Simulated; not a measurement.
NbRu:

```
Ru Nb
1.0
     3.18400    0.00000    0.00000
     0.00000    3.18400    0.00000
     0.00000    0.00000    3.18400
Ru Nb
1 1
Direct
  0.50000 0.50000 0.50000
  0.00000 0.00000 0.00000
```

Base run:

| Property | Result |
| --- | --- |
| Program | unnamed code |
| Functional | LDA |
| Potentials or basis | all-electron LAPW, scalar-relativistic |
| Cutoff | 247 eV (chosen from the basis error) |
| Basis error allowed | 0.001 eV/atom |
| k mesh | 8 × 8 × 8 |
| Occupations | gaussian, width 0.05 eV |
| Spin | no spin polarisation |

Its results: band gap on the k mesh none (metal or under the smearing width); pressure -14.3 GPa.

Problem. The run is repeated on the same cell with these changes: functional from LDA to RPBE. What comes out?

Solution. Band gap on the k mesh none (metal or under the smearing width); pressure 1.2 GPa.

RPBE binds less tightly than LDA, so the same cell stands under more pressure.

Wall time of the runs with 2 atoms in the input: LDA single point, 20 s; RPBE single point, 21 s. They ran on one thread of Intel Xeon Platinum 8259CL (Skylake/Cascade Lake). Each time covers all that its run computed. The hosts were shared, and the program was a development build.
